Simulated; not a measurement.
# CdO2 (Cm): reference runs

Reference runs on CdO2: the cell as given and a disturbed copy.

Everything below comes from runs of the program. Logs are shortened: lines on timing, memory, paths and dates and some standing lists are left out, and cuts for length are marked.

## Step 1: Starting point

The structure is monoclinic, space group Cm (No. 8). The conventional cell has a = 5.429 Å, b = 11.905 Å, c = 3.652 Å, α = 90.00°, β = 131.98°, γ = 90.00°. Cd (site symmetry 1) has 6 O at 2.23 to 2.33 Å as nearest neighbours. O (site symmetry 1) is surrounded by 4 Cd at 2.26 to 2.33 Å. O (site symmetry m) is surrounded by 1 O at 2.19 Å and 2 Cd at 2.23 Å. Around O (site symmetry m) lie 1 O at 2.19 Å and 2 Cd at 2.26 Å.

The cell comes from a database or a generator and needn't be the stable form of this composition.

## Step 2: Single point, PBEsol

Input file input.yaml:

```yaml
crystal:
  lattice:
    - [2.71467, -5.952317, 0.0]
    - [2.71467, 5.952317, 0.0]
    - [-2.44315, 0.0, 2.714908]
  atoms:
    - { symbol: Cd, position: [0.116613, 0.823199, 0.93899] }
    - { symbol: Cd, position: [0.823199, 0.116613, 0.93899] }
    - { symbol: O, position: [0.222576, 0.69969, 0.423491] }
    - { symbol: O, position: [0.69969, 0.222576, 0.423491] }
    - { symbol: O, position: [0.668326, 0.668326, 0.824743] }
    - { symbol: O, position: [0.046598, 0.046598, 0.630294] }
hamiltonian:
  xc: pbesol
  pseudopotentials: { kind: paw }
kpoints:
  mp_grid: { grid: [7, 7, 10] }
scf:
  occupations: { method: fermi_dirac, width: 0.05 }
output:
  forces: true
  stress: true
  eigenvalues: true
  write_density: true
  write_potential: true
  elf: true
  volumetric_format: npy
```

Potentials or basis: built-in PAW.

The run is started by

```sh
$ dft run input.yaml --threads 2 --pin off --max-ram 5632MiB --backend cpu --events-out ev --progress --plain --runs-dir out
```

Log:

```text
Warning: RAYON_NUM_THREADS=2 ignored (pool sized by the plan → 2); use --threads N
Engine: dft, x86_64-unknown-linux-gnu
Pseudopotentials: kind: paw
Pseudopotential: Cd, paw, valence charge 20, recommended cutoff 420 eV (normal), Cd.paw
Pseudopotential: O, paw, valence charge 6, recommended cutoff 420 eV (normal), O.paw
Functional definition: PBEsol
  exchange = pbesol_x
  correlation = pbesol_c
Crystal: 6 atoms, lattice volume = 87.738 Å³
Basis set: ecut = 420 eV, 1691 PW (Γ), exchange–correlation on 90×90×50 points (8 copies of the dense FFT grid, shifted against one another)
Bands: 39, of which v1, the nominal top of the filled ones, is band 32 counted from 1 (31 counted from 0)
Symmetry: 2 space group operations
Space group: Cm (ITA 8), of the structure as read, at distance tolerance 4.4e-5 Å
k-points: 144 of 490 (time reversal used)
Non-local potential: Cd, projectors of the file, l = 0: 3, l = 1: 2, l = 2: 2, l = 3: 1
Non-local potential: O, projectors of the file, l = 0: 2, l = 1: 2, l = 2: 1
PAW form: soft (Blöchl's): semilocal exchange-correlation on the pseudo side does not see the compensation charge
PAW frozen core: Cd, regenerated for the run's functional, and the local potential with it (the file was generated under x = pbe(κ = 0.804, μ = 0.2195149727645171), c = pbe(β = 0.06672455060314922))
PAW frozen core: O, regenerated for the run's functional, and the local potential with it (the file was generated under x = pbe(κ = 0.804, μ = 0.2195149727645171), c = pbe(β = 0.06672455060314922))
PAW one-centre angular grid: Cd, 590 points (default); XC on 64 Gauss nodes
PAW one-centre angular grid: O, 110 points (default); XC on 64 Gauss nodes
Initial density: superposition of atomic densities (neutral atoms: chi_scale 0, normalization atom), corrected by the library's trained network
Initial wavefunctions: pseudopotential atomic-orbital guess
Functional: x = pbesol(κ = 0.804, μ = 0.12345679012345678), c = pbesol(β = 0.046)
SCF iter   1: F=—  HF=-18600.828306 eV  |F-HF|=—  |Δ(HF+E_count)|=         —  Δρ=1.84e-2  dr2=2.87e-1  ethr=1.77e-3  ⟨swp⟩=5.8  Hψ=20537  notcnv=0  defer=15
preconditioner: auto → LDOS  [metal: Δε(μ)=0.004 eV  Ē_g=11.822 eV  σ=0.050 eV  W_gap=0.02  n_scr=32 (ndim 8)  ℏωp=27.5 eV  f_vac=0.133  D(μ)=11.02/eV (n_scr^D=156)  β→1.0]
SCF iter   2: F=—  HF=-18600.790617 eV  |F-HF|=—  |Δ(HF+E_count)|=   3.77e-2  Δρ=1.17e-2  dr2=7.98e-2  ethr=4.48e-4  ⟨swp⟩=3.0  Hψ=11063  notcnv=0  defer=144
SCF iter   3: F=—  HF=-18600.785098 eV  |F-HF|=—  |Δ(HF+E_count)|=   5.52e-3  Δρ=4.84e-3  dr2=1.96e-2  ethr=1.25e-4  ⟨swp⟩=3.0  Hψ=10329  notcnv=0  defer=144
SCF iter   4: F=—  HF=-18600.783653 eV  |F-HF|=—  |Δ(HF+E_count)|=   1.44e-3  Δρ=2.30e-3  dr2=6.25e-3  ethr=3.06e-5  ⟨swp⟩=1.0  Hψ=5472  notcnv=0  defer=144
SCF iter   5: F=—  HF=-18600.782965 eV  |F-HF|=—  |Δ(HF+E_count)|=   6.88e-4  Δρ=1.00e-3  dr2=1.02e-3  ethr=9.77e-6  ⟨swp⟩=1.0  Hψ=5472  notcnv=0  defer=144
SCF iter   6: F=—  HF=-18600.782785 eV  |F-HF|=—  |Δ(HF+E_count)|=   1.80e-4  Δρ=4.19e-4  dr2=1.89e-4  ethr=1.59e-6  ⟨swp⟩=2.1  Hψ=8371  notcnv=0  defer=144
SCF iter   7: F=—  HF=-18600.782738 eV  |F-HF|=—  |Δ(HF+E_count)|=   4.68e-5  Δρ=1.47e-4  dr2=1.83e-5  ethr=2.95e-7  ⟨swp⟩=2.4  Hψ=8124  notcnv=0  defer=144
SCF iter   8: F=—  HF=-18600.782766 eV  |F-HF|=—  |Δ(HF+E_count)|=   2.80e-5  Δρ=5.98e-5  dr2=1.59e-6  ethr=2.86e-8  ⟨swp⟩=2.5  Hψ=8025  notcnv=0  defer=144
SCF iter   9: F=-18600.782766 eV  HF=-18600.782766 eV  |F-HF|=1.87e-8  |Δ(HF+E_count)|=   1.32e-7  Δρ=1.59e-5  dr2=9.26e-8  ethr=1.56e-10  ⟨swp⟩=10.9  Hψ=37760  notcnv=0
SCF 1 converged in 9 iterations: F = -18600.782766 eV  dr2 = 9.26e-8
SCF converged after 9 iterations
Free energy (F): -18600.782766 eV
Harris-Foulkes:  -18600.782766 eV  (|F-HF|=1.87e-8)
Internal energy: -18600.688312 eV  (E = F + TS)
E sigma→0 (E₀):  -18600.735539 eV
Entropy (-TS):   -0.094454 eV (-15.742 meV/atom)
Fermi energy:    6.257382 eV
--- Per-component energies (eV) ---
  E_band       = -1024.272854
  E_kinetic    = 1682.672369
  E_local      = -8554.064152  (includes V_loc(G=0)·N_el)
  E_nonlocal   = 271.398373
  E_hartree    = 3797.878658
  E_xc         = -632.379656
  E_vxc        = -802.692076  (∫ρ·V_xc dr)
  E_paw        = -8633.030792  (= ΣΔE_a)
  E_vpaw       = -1217.359423  (= ΣTr[D̂ρ^β])
  E_aug_tail   = 0.009054  (compensation charges beyond the density's cutoff)
  E_ewald      = -6533.997238
  E_core_change = 0.825071  (= ΣΔE_core)
  E_smearing   = -0.094454  (= −TS)
  E_closure    = -0.000000  (closes the sum)
  Σ components = -18600.782766   (vs F -18600.782766, Δ=0.00e0)
--- Forces (eV/Å), atoms counted from 1 ---
  atom   1  Cd    -0.02400249    -0.29416516     0.00396501
  atom   2  Cd    -0.02400249     0.29416516     0.00396501
  atom   3  O      0.00902606     0.08860898    -0.27094018
  atom   4  O      0.00902606    -0.08860898    -0.27094018
  atom   5  O      0.17571477    -0.00000000     1.91494612
  atom   6  O     -0.14576262     0.00000000    -1.38093056
  max |Σ_I F_I| component: 6.52e-5 eV/Å
--- Stress (GPa, compression-positive) ---
       -6.302036       0.000000      -1.610955
        0.000000      -7.044043       0.000000
       -1.610969       0.000000     -12.663760
  P = ⅓ Tr σ = -8.6699 GPa (-86.699 kbar)
--- Band table (eV; the first three rows and the last of 144) ---
  k-point 0: bands = ["-93.7569", "-93.7568", "-54.8880", "-54.8878", "-54.8598", "-54.8592", "-54.8408", "-54.8371", "-11.1198", "-10.5696", "-9.5323", "-9.2898", "-0.6756", "-0.4783", "-0.4155", "-0.1693", "-0.0986", "0.0718", "0.1451", "0.2720", "0.3143", "0.5246", "2.1046", "3.6298", "3.7310", "4.4022", "4.4155", "5.2285", "5.6264", "6.0227", "6.1711", "6.2993", "6.3866", "6.5971", "8.9841", "13.5363", "14.5721", "15.9286", "16.4780"]
  k-point 1: bands = ["-93.7569", "-93.7568", "-54.8881", "-54.8878", "-54.8599", "-54.8595", "-54.8407", "-54.8372", "-11.0550", "-10.5287", "-9.5844", "-9.3428", "-0.6426", "-0.4728", "-0.3808", "-0.1044", "-0.1024", "0.0901", "0.1383", "0.2843", "0.2987", "0.5501", "2.1599", "3.6972", "3.8411", "4.2140", "4.2305", "5.3090", "5.4912", "5.6732", "6.1687", "6.2537", "6.2799", "6.5053", "9.4601", "13.5675", "14.8220", "16.0015", "16.3891"]
  k-point 2: bands = ["-93.7569", "-93.7568", "-54.8884", "-54.8880", "-54.8601", "-54.8600", "-54.8405", "-54.8374", "-10.8786", "-10.4188", "-9.7160", "-9.4786", "-0.5520", "-0.4407", "-0.2984", "-0.0809", "0.0418", "0.0590", "0.1760", "0.2567", "0.3271", "0.5648", "2.3163", "3.5657", "3.7448", "4.0224", "4.2435", "4.5810", "5.4262", "5.4500", "6.0130", "6.1835", "6.2417", "6.5296", "10.4215", "13.5562", "15.0846", "16.0673", "16.5954"]
  k-point 143: bands = ["-93.7568", "-93.7567", "-54.8895", "-54.8879", "-54.8616", "-54.8604", "-54.8401", "-54.8379", "-10.3638", "-10.0523", "-10.0330", "-9.8724", "-0.4167", "-0.3533", "-0.2339", "-0.0999", "0.1421", "0.1576", "0.2750", "0.3987", "0.4490", "0.5766", "2.2737", "2.4465", "2.9489", "3.4391", "3.5479", "4.6100", "4.9168", "6.0762", "6.3961", "6.5472", "6.6378", "6.7614", "12.5570", "13.2615", "14.7254", "14.8655", "16.2689"]
```

It took 28 s on 2 threads of AMD EPYC 7R43 (Zen 3), shared host; peak memory 0.67 GiB.

Results:

- Free energy: -18600.7828 eV
- Pressure: -8.7 GPa
- Largest force: 1.923 eV/Å
- Band gap on the k mesh: none (metal or under the smearing width)

Forces in eV/Å, atoms in the order of the input:
```
Cd  -0.024 -0.294  0.004
Cd  -0.024  0.294  0.004
O    0.009  0.089 -0.271
O    0.009 -0.089 -0.271
O    0.176  0.000  1.915
O   -0.146  0.000 -1.381
```

Levels at points of the mesh, in eV from the Fermi level:
```
            k point  band 28  band 29  band 30  band 31  band 32  band 33  band 34  band 35  band 36  band 37
 (0.00, 0.00, 0.00)    -1.03    -0.63    -0.23    -0.09     0.04     0.13     0.34     2.73     7.28     8.31
(0.00, 0.00, -0.50)    -1.58    -1.37    -0.78     0.21     0.25     0.35     0.50     6.81     7.03     8.23
```

Caveat: the pressure holds a Pulay correction of +0.6 GPa for the finite cutoff; the PAW data sets come from PBE, with cores solved anew for the run's functional, which leaves a small shift of forces and pressure; forces of over 1 eV/Å show positions far from the minimum, so gaps and moduli don't describe the material at rest.

## Step 3: Single point, PBEsol (atoms moved at random, drawn with an rms of 0.05 Å)

Input file input.yaml:

```yaml
crystal:
  lattice:
    - [2.71467, -5.952317, 0.0]
    - [2.71467, 5.952317, 0.0]
    - [-2.44315, 0.0, 2.714908]
  atoms:
    - { symbol: Cd, position: [0.115062, 0.823462, 0.945122] }
    - { symbol: Cd, position: [0.817558, 0.11239, 0.944737] }
    - { symbol: O, position: [0.22665, 0.69897, 0.423333] }
    - { symbol: O, position: [0.685891, 0.207789, 0.403531] }
    - { symbol: O, position: [0.655714, 0.660227, 0.810724] }
    - { symbol: O, position: [0.032656, 0.030735, 0.630213] }
hamiltonian:
  xc: pbesol
  pseudopotentials: { kind: paw }
kpoints:
  mp_grid: { grid: [7, 7, 10] }
scf:
  occupations: { method: fermi_dirac, width: 0.05 }
output:
  forces: true
  stress: true
  eigenvalues: true
  write_density: true
  write_potential: true
  elf: true
  volumetric_format: npy
```

Potentials or basis: built-in PAW.

The run is started by

```sh
$ dft run input.yaml --threads 2 --pin off --max-ram 5632MiB --backend cpu --events-out ev --progress --plain --runs-dir out
```

Run time: 49 s. Hardware: 2 threads of AMD EPYC 7R43 (Zen 3), shared host; peak memory 0.84 GiB.

Results (log left out):

* Free energy: -18600.7148 eV
* Pressure: -8.5 GPa
* Largest force: 1.633 eV/Å
* Band gap on the k mesh: none (metal or under the smearing width)

Forces in eV/Å, atoms in the order of the input:
```
Cd  -0.247 -0.323 -0.021
Cd   0.291  0.225 -0.015
O   -0.195  0.253 -0.514
O    0.080 -0.027  0.048
O    0.206 -0.244  1.601
O   -0.135  0.117 -1.099
```

Stress tensor (GPa, compression positive):
```
 -6.50  -0.06  -1.59
 -0.06  -7.43   0.02
 -1.59   0.02 -11.65
```

Levels at points of the mesh, in eV from the Fermi level:
```tsv
k point	band 28	band 29	band 30	band 31	band 32	band 33	band 34	band 35	band 36	band 37
(0.00, 0.00, 0.00)	-0.99	-0.57	-0.24	-0.10	0.03	0.10	0.32	2.73	7.30	8.26
(0.00, 0.00, -0.50)	-1.58	-1.34	-0.81	0.19	0.26	0.38	0.50	6.86	7.03	8.23
```

Caveat: the pressure holds a Pulay correction of +0.6 GPa for the finite cutoff; the PAW data sets come from PBE, with cores solved anew for the run's functional, which leaves a small shift of forces and pressure.
